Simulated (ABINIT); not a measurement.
# HgS (F-43m) in ABINIT: further runs, part 2 of 2

ABINIT 10.8.3 (patched build). Earlier steps stand in the parts before.

## 3. Single point, LDA

Input file run.abi:

```
# Pseudopotentials
pp_dirpath "./"
pseudos "Hg.LDA_PW-JTH.xml, S.LDA_PW-JTH.xml"

# Structure
acell 4.1377767515 4.1377767515 4.1377767515 Angstrom
rprim
     0.0000000000     0.7071067812     0.7071067812
     0.7071067812     0.0000000000     0.7071067812
     0.7071067812     0.7071067812     0.0000000000
ntypat 2
znucl 80 16
natom 2
typat 1 2
xred
     0.0000000000     0.0000000000     0.0000000000
     0.7500000000     0.7500000000     0.7500000000

# Plane-wave basis
ecut 544.227725 eV
pawecutdg 40.0

# k points
kptopt 1
ngkpt 6 6 6
nshiftk 1
shiftk 0.0 0.0 0.0

# Exchange and correlation
ixc 7

# Bands and occupations
nband 13
occopt 3
tsmear 0.05 eV

# SCF cycle
nstep 100
tolvrs 1.0e-9

# Output
iomode 3
prtwf 0
prtden 0
prteig 0
prtebands 0
enunit 2
prtvol 2
```

Potentials or basis: JTH PAW LDA v2.0.

Launch:

```bash
> abinit run.abi > log 2>&1
```

The run converged. Its results:

```
Free energy                                           : -1435.8909 eV
Pressure                                              : -1.2 GPa
Band gap on the k mesh                                : none (metal or under the smearing width)
Valence electrons inside the program's atomic spheres : Hg 9.98; S 3.52
```

Levels at points of the mesh, in eV from the Fermi level:
| k point | band 7 | band 8 | band 9 | band 10 | band 11 | band 12 |
| --- | --- | --- | --- | --- | --- | --- |
| (0.00, 0.00, 0.00) | -0.72 | -0.04 | -0.04 | -0.04 | 5.80 | 5.80 |
| (0.50, 0.00, 0.00) | -5.67 | -1.03 | -1.03 | 1.37 | 6.55 | 6.55 |
| (0.50, 0.50, 0.00) | -5.00 | -2.41 | -2.41 | 3.04 | 3.15 | 8.21 |

Spin-orbit coupling is left out, which matters for the levels of Hg.

## 4. Single point, PBEsol

Input file run.abi:

```
pp_dirpath "./"
pseudos "Hg.GGA_PBE-JTH.xml, S.GGA_PBE-JTH.xml"

acell 4.1377767515 4.1377767515 4.1377767515 Angstrom
rprim
     0.0000000000     0.7071067812     0.7071067812
     0.7071067812     0.0000000000     0.7071067812
     0.7071067812     0.7071067812     0.0000000000
ntypat 2
znucl 80 16
natom 2
typat 1 2
xred
     0.0000000000     0.0000000000     0.0000000000
     0.7500000000     0.7500000000     0.7500000000

ecut 20.0
pawecutdg 40.0

kptopt 1
ngkpt 6 6 6
nshiftk 1
shiftk 0.0 0.0 0.0

ixc -116133

nband 13
occopt 3
tsmear 0.05 eV

nstep 100
tolvrs 1.0e-9

iomode 3
prtwf 0
prtden 0
prteig 0
prtebands 0
enunit 1
```

Potentials or basis: JTH PAW PBE v2.0.

Launch:

```bash
> abinit run.abi > log 2>&1
```

run.abo:

```text
.Version 10.8.3 of ABINIT
 Symmetries : space group F-4 3 m (#216); Bravais cF (face-center cubic)
================================================================================
 Values of the parameters that define the memory need of the present run
     intxc =       0    ionmov =       0      iscf =      17    lmnmax =      18
     lnmax =       6     mgfft =      32  mpssoang =       3    mqgrid =    3001
     natom =       2  nloc_mem =       2    nspden =       1   nspinor =       1
    nsppol =       1      nsym =      24    n1xccc =       1    ntypat =       2
    occopt =       3   xclevel =       2
       mpw =        1464          nfft =       32768          nkpt =          16
 PAW method is used; the additional fine FFT grid is defined by:
   mgfftf=        48    nfftf =    110592
================================================================================
================================================================================

--------------------------------------------------------------------------------
------------- Echo of variables that govern the present computation ------------
--------------------------------------------------------------------------------
 -outvars: echo values of preprocessed input variables --------
            acell      7.8192648305E+00  7.8192648305E+00  7.8192648305E+00 Bohr
              amu      2.00590000E+02  3.20660000E+01
             ecut      2.00000000E+01 Hartree
           enunit           1
              ixc     -116133
         kptrlatt        6    0    0      0    6    0      0    0    6
          kptrlen      4.69155890E+01
            natom           2
[... 221 lines left out ...]
internal            : -5.25710084032425E+01
'-kT*entropy'       : -3.69571457067793E-05
total_energy_dc     : -5.25710453603882E+01
total_energy_dc_eV  : -1.43053102065651E+03
...

--- !EnergyTermsWithPAWCore
iteration_state     : {dtset: 1, }
comment             : 'Components of total free energy, including PAW core contributions'
Total energy        : -2.00160054805282E+04
Total energy DC     : -2.00160054539551E+04
Total energy (eV)   : -5.44663256232326E+05
Total energy DC (eV): -5.44663255509233E+05
...

 Cartesian components of stress tensor (hartree/bohr^3)
  sigma(1 1)= -3.36726996E-05  sigma(3 2)=  0.00000000E+00
  sigma(2 2)= -3.36726996E-05  sigma(3 1)=  0.00000000E+00
  sigma(3 3)= -3.36726996E-05  sigma(2 1)=  0.00000000E+00

-Cartesian components of stress tensor (GPa)         [Pressure=  9.9069E-01 GPa]
- sigma(1 1)= -9.90685026E-01  sigma(3 2)=  0.00000000E+00
- sigma(2 2)= -9.90685026E-01  sigma(3 1)=  0.00000000E+00
- sigma(3 3)= -9.90685026E-01  sigma(2 1)=  0.00000000E+00

== END DATASET(S) ==============================================================
================================================================================

 -outvars: echo values of variables after computation  --------
            acell      7.8192648305E+00  7.8192648305E+00  7.8192648305E+00 Bohr
           etotal     -5.2571045360E+01
            fcart      1.8262468447E-29 -6.0874894823E-30 -6.0874894823E-30
                      -1.8262468447E-29  6.0874894823E-30  6.0874894823E-30
            rprim      0.0000000000E+00  7.0710678120E-01  7.0710678120E-01
                       7.0710678120E-01  0.0000000000E+00  7.0710678120E-01
                       7.0710678120E-01  7.0710678120E-01  0.0000000000E+00
           strten     -3.3672699633E-05 -3.3672699633E-05 -3.3672699633E-05
                       0.0000000000E+00  0.0000000000E+00  0.0000000000E+00
           xangst      0.0000000000E+00  0.0000000000E+00  0.0000000000E+00
                       4.3887750001E+00  4.3887750001E+00  4.3887750001E+00
             xred      0.0000000000E+00  0.0000000000E+00  0.0000000000E+00
                       7.5000000000E-01  7.5000000000E-01  7.5000000000E-01
 Calculation completed.
```

What came out:

| Item | Value |
| --- | --- |
| Free energy | -1430.5310 eV |
| Pressure | 1.0 GPa |
| Band gap on the k mesh | none (metal or under the smearing width) |
| Valence electrons inside the program's atomic spheres | Hg 9.98; S 3.51 |

Caveat: the PAW data sets were made with another functional, which shifts forces and pressure a little. The run has no spin-orbit coupling, so splittings on Hg are missing.

## 5. Single point, LDA

Input file run.abi:

```
# Pseudopotentials
pp_dirpath "./"
pseudos "Hg.LDA_PW-JTH.xml, S.LDA_PW-JTH.xml"

# Structure
acell 7.8192648251 7.8192648251 7.8192648251
rprim
     0.0000000000     0.7071067812     0.7071067812
     0.7071067812     0.0000000000     0.7071067812
     0.7071067812     0.7071067812     0.0000000000
ntypat 2
znucl 80 16
natom 2
typat 1 2
xcart
     0.0000000000     0.0000000000     0.0000000000
     8.2935827726     8.2935827726     8.2935827726

# Plane-wave basis
ecut 544.227725 eV
pawecutdg 40.0

# k points
kptopt 1
ngkpt 10 10 10
nshiftk 1
shiftk 0.0 0.0 0.0

# Exchange and correlation
ixc 7

# Bands and occupations
nband 13
occopt 3
tsmear 0.05 eV

# SCF cycle
nstep 100
tolvrs 1.0e-9

# Output
iomode 3
prtwf 0
prteig 0
prtebands 0
enunit 1
prtden 1
prtvha 1
prtvclmb 1
prtpot 1
```

Potentials or basis: JTH PAW LDA v2.0.

Launch:

```bash
> abinit run.abi > log 2>&1
```

The run converged. Its results:

```yaml
Free_energy: -1435.8965 eV
Pressure: -1.2 GPa
Band_gap_on_the_k_mesh: none (metal or under the smearing width)
Valence_electrons_inside_the_program's_atomic_spheres: Hg 9.98; S 3.52
```

Levels at points of the mesh, in eV from the Fermi level:
| k point | band 6 | band 7 | band 8 | band 9 | band 10 | band 11 | band 12 | band 13 |
| --- | --- | --- | --- | --- | --- | --- | --- | --- |
| (0.00, 0.00, 0.00) | -6.31 | -0.76 | -0.08 | -0.08 | -0.08 | 5.76 | 5.76 | 5.76 |
| (0.50, 0.00, 0.00) | -5.91 | -5.72 | -1.08 | -1.08 | 1.32 | 6.51 | 6.51 | 6.61 |
| (0.50, 0.50, 0.00) | -5.88 | -5.04 | -2.46 | -2.46 | 3.00 | 3.11 | 8.17 | 9.96 |

The run has no spin-orbit coupling, so splittings on Hg are missing.

## 6. Single point, r2SCAN

Input file run.abi:

```
# Pseudopotentials
pp_dirpath "./"
pseudos "Hg.GGA_PBE-JTH.xml, S.GGA_PBE-JTH.xml"

# Structure
acell 7.8192648251 7.8192648251 7.8192648251
rprim
     0.0000000000     0.7071067812     0.7071067812
     0.7071067812     0.0000000000     0.7071067812
     0.7071067812     0.7071067812     0.0000000000
ntypat 2
znucl 80 16
natom 2
typat 1 2
xred
     0.0000000000     0.0000000000     0.0000000000
     0.7500000000     0.7500000000     0.7500000000

# Plane-wave basis
ecut 653.073270 eV
pawecutdg 46.0

# k points
kptopt 1
ngkpt 6 6 6
nshiftk 1
shiftk 0.0 0.0 0.0

# Exchange and correlation
ixc -497498
usekden 1
pawxcdev 0

# Bands and occupations
nband 13
occopt 3
tsmear 0.05 eV

# SCF cycle
nstep 100
tolvrs 1.0e-7

# Output
iomode 3
prtwf 0
prtden 0
prteig 0
prtebands 0
```

Potentials or basis: JTH PAW PBE v2.0.

Launch:

```bash
> abinit run.abi > log 2>&1
```

Results (log left out):

```
Free energy                                           : 4.8013 eV
Pressure                                              : 2.9 GPa
Band gap on the k mesh                                : none (metal or under the smearing width)
Valence electrons inside the program's atomic spheres : Hg 9.98; S 3.54
```

Levels at points of the mesh, in eV from the Fermi level:
```
           k point  band 5  band 6  band 7  band 8  band 9  band 10  band 11  band 12  band 13
(0.00, 0.00, 0.00)   -6.45   -6.45   -0.22   -0.04   -0.04    -0.04     6.41     6.41     6.41
(0.50, 0.00, 0.00)   -6.37   -6.03   -5.70   -1.05   -1.05     1.85     7.14     7.14     7.30
(0.50, 0.50, 0.00)   -6.28   -6.01   -5.01   -2.45   -2.45     3.44     3.67     8.91    10.87
```

Caveat: totals of a meta-GGA on PAW files have another zero than those of a GGA; the PAW data sets were made with another functional, which shifts forces and pressure a little. The run has no spin-orbit coupling, so splittings on Hg are missing.

## 7. Summary

```tsv
level	potentials or basis	k mesh	cutoff (eV)	fine-grid cutoff	gap on the mesh (eV)	pressure (GPa)
PBE	JTH PAW PBE v2.0	10 × 10 × 10	544	1088.46 eV	none	4.3
LDA	JTH PAW LDA v2.0	6 × 6 × 6	544	1088.46 eV	none	-1.2
PBEsol	JTH PAW PBE v2.0	6 × 6 × 6	544	1088.46 eV	none	1.0
LDA	JTH PAW LDA v2.0	10 × 10 × 10	544	1088.46 eV	none	-1.2
r2SCAN	JTH PAW PBE v2.0	6 × 6 × 6	653	1251.72 eV	none	2.9
```

Alike in all rows: task single point; no spin polarisation; cell as given; smearing fermi-dirac 0.05 eV.

Caveats: the PAW data sets were made with another functional, which shifts forces and pressure a little (some runs); totals of a meta-GGA on PAW files have another zero than those of a GGA (some runs).

Total energies depend on the potentials used, so only differences within one code and one set of settings carry meaning.
